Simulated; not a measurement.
Input and command of a calculation (plane waves; scalar-relativistic PAW potentials unless the input names others):

```yaml
crystal:
  lattice:
    - [3.9264559757, 0.0, 0.0]
    - [-1.9632279878, 3.4004106218, 0.0]
    - [0.0, 0.0, 7.2504801608]
  atoms:
    - { symbol: Pt, position: [0.3333333333, 0.6666666667, 0.25] }
    - { symbol: Pt, position: [0.6666666667, 0.3333333333, 0.75] }
    - { symbol: Pb, position: [0.0, 0.0, 0.0] }
    - { symbol: Pb, position: [0.0, 0.0, 0.5] }
basis:
  ecutwfc: 420
kpoints:
  mp_grid: { grid: [12, 12, 6] }
hamiltonian:
  xc: pbe
scf:
  occupations: { method: fixed }
  max_iter: 50
output:
  forces: true
  eigenvalues: true
  stress: true
```

```bash
dft run input.yaml --threads 1 --pin off --max-ram 2560MiB --backend cpu --events-out ev --progress --plain --runs-dir out
```

Abridged log:
```
Pseudopotentials: kind: paw
Pseudopotential: Pt, paw, valence charge 18, recommended cutoff 420 eV (normal)
Pseudopotential: Pb, paw, valence charge 14, recommended cutoff 420 eV (normal)
Functional definition: PBE
Crystal: 4 atoms, lattice volume = 96.805 Å³
Basis set: ecut = 420 eV, 1909 PW (Γ), exchange–correlation on 54×54×100 points (8 copies of the dense FFT grid, shifted against one another)
Bands: 39, of which v1, the nominal top of the filled ones, is band 32 counted from 1 (31 counted from 0)
Symmetry: 24 space group operations
Space group: P63/mmc (ITA 194), of the structure as read, at distance tolerance 4.6e-5 Å
k-points: 76 of 864
Initial density: superposition of atomic densities (neutral atoms: chi_scale 0, normalization atom), corrected by the library's trained network
Initial wavefunctions: pseudopotential atomic-orbital guess
Functional: x = pbe(κ = 0.804, μ = 0.21951497), c = pbe(β = 0.06672455)
SCF iter   1: F=—  HF=-48858.186996 eV  |F-HF|=—  |Δ(HF+E_count)|=         —  Δρ=3.16e-3  dr2=4.60e-3  ethr=1.77e-3  ⟨swp⟩=5.0  Hψ=9789  notcnv=0  defer=365
SCF iter   2: F=—  HF=-48858.188147 eV  |F-HF|=—  |Δ(HF+E_count)|=   1.15e-3  Δρ=1.77e-3  dr2=1.68e-3  ethr=7.19e-6  ⟨swp⟩=2.9  Hψ=5987  notcnv=0  defer=376
SCF iter   3: F=—  HF=-48858.188385 eV  |F-HF|=—  |Δ(HF+E_count)|=   2.39e-4  Δρ=7.52e-4  dr2=6.76e-4  ethr=2.63e-6  ⟨swp⟩=2.0  Hψ=3984  notcnv=0  defer=375
SCF iter   4: F=—  HF=-48858.188273 eV  |F-HF|=—  |Δ(HF+E_count)|=   1.12e-4  Δρ=1.30e-4  dr2=1.78e-5  ethr=1.06e-6  ⟨swp⟩=2.0  Hψ=3738  notcnv=0  defer=372
SCF iter   5: F=—  HF=-48858.188275 eV  |F-HF|=—  |Δ(HF+E_count)|=   1.44e-6  Δρ=5.09e-5  dr2=2.70e-6  ethr=2.78e-8  ⟨swp⟩=2.0  Hψ=4765  notcnv=0  defer=338
SCF iter   6: F=-48858.188275 eV  HF=-48858.188275 eV  |F-HF|=5.83e-8  |Δ(HF+E_count)|=   1.06e-7  Δρ=8.30e-6  dr2=7.00e-8  ethr=1.56e-10  ⟨swp⟩=10.9  Hψ=18220  notcnv=0
SCF 1 converged in 6 iterations: F = -48858.188275 eV  dr2 = 7.00e-8
SCF converged after 6 iterations
Free energy (F): -48858.188275 eV
Harris-Foulkes:  -48858.188275 eV  (|F-HF|=5.83e-8)
Internal energy: -48858.188275 eV  (E = F + TS)
E sigma→0 (E₀):  -48858.188275 eV
Fermi energy:    15.932340 eV
--- Forces (eV/Å), atoms counted from 1 ---
  atom   1  Pt     0.00000000     0.00000000     0.00000000
  atom   2  Pt     0.00000000     0.00000000     0.00000000
  atom   3  Pb     0.00000000     0.00000000     0.00000000
  atom   4  Pb     0.00000000     0.00000000     0.00000000
--- Stress (GPa, compression-positive) ---
       -0.755363       0.000000       0.000000
        0.000000      -0.755363       0.000000
        0.000000       0.000000       1.846970
  P = ⅓ Tr σ = 0.1121 GPa (1.121 kbar)
```

**Question.** What is wrong with this input?

**Answer.** The fault is fixed occupations on a metal: they fill the same number of bands at every k-point, while the true filling differs from point to point (scf.occupations: {"method": "gaussian", "width": 0.1} → {"method": "fixed"}, the first being the value of the sound run). Setting it back cures it. The run converged all the same, with an energy at zero smearing 107 meV/atom above the reference's, pressure 0.11 GPa, largest force 0.000 eV/Å, no gap on the mesh, so convergence alone doesn't show that an input is right. A reference run on usual settings, whose relaxation ended at this geometry, converged, and the end of its own relaxation has pressure -1.92 GPa, largest force 0.000 eV/Å, no gap on the mesh (its cell was held, or driven to that pressure on purpose).

The run took 11 s on 1 thread of Intel(R) Xeon(R) Platinum 8488C (Sapphire Rapids) (shared host), peak memory 0.58 GiB.